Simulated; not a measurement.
Set up this calculation, as the native input.

| Quantity | Value |
| --- | --- |
| Task | band structure |
| Functional | r2SCAN |
| Potentials or basis | all-electron LAPW, scalar-relativistic |
| Cutoff | 225 eV (chosen from the basis error) |
| Basis error allowed | 0.001 eV/atom |
| k mesh | 11 × 11 × 6 |
| Occupations | fermi-dirac, width 0.05 eV |
| Spin | no spin polarisation |

TiAl:

```
Ti Al
1.0
     2.86726    0.00000    0.00000
    -1.43363    2.48312    0.00000
     0.00000    0.00000    4.67808
Ti Al
1 1
Direct
  0.00000 0.00000 0.00000
  0.33333 0.66667 0.50000
```

The cell comes from a database or a generator and needn't be the stable form of this composition.

The input as run:

input.yaml

```yaml
crystal:
  lattice:
    - [2.8672622327, 0.0, 0.0]
    - [-1.4336311163, 2.4831219328, 0.0]
    - [0.0, 0.0, 4.678083]
  atoms:
    - { symbol: Ti, position: [0.0, 0.0, 0.0] }
    - { symbol: Al, position: [0.3333333333, 0.6666666667, 0.5] }
kpoints:
  mp_grid: { grid: [11, 11, 6] }
  band_path:
    path:
      - [0.0, 0.0, 0.0]
      - [0.5, 0.0, 0.0]
      - [0.3333333333, 0.3333333333, 0.0]
      - [0.0, 0.0, 0.0]
      - [0.0, 0.0, 0.5]
      - [0.5, 0.0, 0.5]
      - [0.3333333333, 0.3333333333, 0.5]
      - [0.0, 0.0, 0.5]
    npoints: 12
scf:
  occupations: { method: fermi_dirac, width: 0.05 }
hamiltonian:
  xc: r2scan
  pseudopotentials: { kind: all_electron, lapw: { basis_error: 0.001 } }
output:
  forces: true
  stress: true
  eigenvalues: true
```

Potentials or basis: all-electron LAPW, scalar-relativistic.

The run is started by

```console
$ dft run input.yaml --threads 1 --pin off --max-ram 3072MiB --backend cpu --events-out ev --progress --plain --runs-dir out
```

It gave:

* Pressure: -1.0 GPa
* Band gap along the path: none (metal or under the smearing width)

Run time: 24 s on 1 thread of Arm Neoverse V1, with other jobs on the host, peak memory 0.35 GiB.
